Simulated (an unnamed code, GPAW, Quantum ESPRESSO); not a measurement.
**NiPt: programs and potentials compared**

```
Pt Ni
1.0
     2.70994    0.00000    0.00000
     0.00000    2.70994    0.00000
     0.00000    0.00000    3.57832
Pt Ni
1 1
Direct
  0.00000 0.00000 0.00000
  0.50000 0.50000 0.50000
```

The cell comes from a database or a generator and needn't be the stable form of this composition.

Alike in all runs: task single point; functional PBEsol; k mesh 10 × 10 × 8; occupations fermi-dirac, width 0.05 eV; collinear spin, ferromagnetic start; no spin-orbit coupling. Pressure is positive in compression and, in plane waves, holds the error of the finite cutoff.

```
                           program and potentials  plane-wave cutoff (eV)                                                                                 notes  band gap (eV)  pressure (GPa)  net moment per atom (μB)
                Quantum ESPRESSO, GBRV 1.5 PBEsol                     612                                               17 valence electrons an atom on average         no gap           -5.93                      0.57
GPAW, PAW data sets generated for this functional                     600  16 valence electrons an atom on average; this data set often lies off other programs         no gap           -4.24                      0.55
  unnamed, all-electron LAPW, scalar-relativistic                       -                                                                                     -         no gap           -5.39                      0.55
```

None finds a gap. The pressure spans -5.93 (Quantum ESPRESSO, GBRV 1.5 PBEsol) to -4.24 GPa (GPAW, PAW data sets generated for this functional), with all-electron results at -5.39. The net moment per atom spans 0.55 (unnamed code, all-electron LAPW, scalar-relativistic) to 0.57 μB (Quantum ESPRESSO, GBRV 1.5 PBEsol), with all-electron results at 0.55. The state is the one that the start led to, which needn't be the lowest.

The functional is the same throughout but for its coding, so the spread measures potentials, basis and numerics; runs on potential files found faulty are left out.

Wall times with 2 atoms in the input: PBEsol single point in the unnamed code, 59 s on 2 threads of Arm Neoverse V2. The hosts were shared, so the times are rough. The unnamed code was a development build. Quantum ESPRESSO was version 7.5.
